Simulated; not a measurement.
# Which way does LiBr + TlCl ⇌ LiCl + TlBr run?

Plane-wave DFT with scalar-relativistic PAW potentials, cutoff 500 eV, Γ-centred meshes chosen by cell and gap, Gaussian smearing with energies taken to zero width. Every cell was relaxed (cell and atoms) in a run of its own, within the symmetry of its start. Functional: r2SCAN.

Total energies hold large constants for each element; a whole number of eV per atom of each element is taken off below, which cancels in a balanced reaction.

| compound | lowest structure computed | structures tried | V (Å³/atom) | gap on mesh (eV) | E (eV per formula unit, common shift removed) |
| --- | --- | --- | --- | --- | --- |
| LiBr | P6_3mc | 2 | 25.03 | 5.64 | -3.4778 |
| TlCl | Pm-3m | 2 | 28.25 | 2.50 | -1.4554 |
| LiCl | Fm-3m | 2 | 16.70 | 7.29 | -3.7931 |
| TlBr | Pm-3m | 2 | 31.91 | 2.33 | -1.3861 |

**Question.** Work out the reaction energy at 0 K.

**Answer.** ΔE = E(LiCl) + E(TlBr) − E(LiBr) − E(TlCl) = -0.246 eV, or -24 kJ per mole of reaction (-62 meV/atom). The right side is lower: Li takes Cl and Tl takes Br. Pauling's electronegativities (Li 0.98, Tl 1.62; Br 2.96, Cl 3.16) would pair Li with Cl, the most ionic bond; the result follows that. All four are computed as solids; where they are solids at ordinary conditions entropy changes little. A lower structure that wasn't tried would shift the value, and mixed crystals may lie lower than either side. This functional puts LiBr lowest in P6_3mc, which isn't its usual phase at room temperature.

Spin-orbit coupling is left out, which matters for the bands of heavy elements. For Tl, Pb and Bi spin-orbit coupling shifts energies too.

Time and hardware: 4 timed runs behind this (r2SCAN cell relaxation; inputs of 2 to 4 atoms) took 6.2 to 30 s of wall time each, on 1 to 2 threads of various Arm Neoverse and Intel Xeon processors (where recorded). Launch command of the longest: `dft run input.yaml --threads 1 --pin off --max-ram 2560MiB --backend cpu --events-out ev --progress --plain --runs-dir out`. Some hosts were shared, so the times are rough. The program was a development build.
